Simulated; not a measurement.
What moves the pressure of Yb?

```xyz
1
Lattice="0.0000 2.7431 2.7431 2.7431 0.0000 2.7431 2.7431 2.7431 0.0000" Properties=species:S:1:pos:R:3 pbc="T T T"
Yb    0.0000    0.0000    0.0000
```

Conventional cell: a = 5.486 Å, b = 5.486 Å, c = 5.486 Å, α = 90.00°, β = 90.00°, γ = 90.00°. Yb (atom 1) has 12 Yb at 3.88 Å as nearest neighbours.

The cell is COD entry 9010997, as deposited and not checked against the literature; nothing was relaxed.

Where the f shell is localised, expect the real compound to differ from this run without U.

Computed with DFT, PBE, all-electron LAPW, scalar-relativistic.

Settings: a Γ-centred 12×12×12 k mesh, Fermi–Dirac smearing of 0.05 eV, basis error target 0.25 meV/atom, no spin polarisation.

Spin–orbit coupling is off unless a change turns it on.

In this reference run the pressure is -2.1 GPa (positive in compression). Each change below is made alone, on the same k mesh, with fractional coordinates held unless an atom is moved; x, y and z are the Cartesian axes.

Task: One change shifts the pressure by -2.3 GPa. Which?
A. volume scaled by 0.98
B. functional lda
C. no relativity
D. functional pbesol
E. functional r2scan

Result: B. The others give: functional pbesol, -1.1 GPa; functional r2scan, -0.3 GPa; no relativity, +4.7 GPa; volume scaled by 0.98, +0.2 GPa.

Run times: 6 timed runs behind this took 10 to 52 s of wall time each (median 24 s), on one thread of Arm Neoverse V1 or Intel Xeon Platinum 8259CL (Skylake/Cascade Lake). Launch command: `dft run input.yaml --threads 1 --pin off --max-ram 3072MiB --backend cpu --events-out ev --progress --plain --runs-dir out`. The hosts were shared, so the times are rough. The program was a development build.
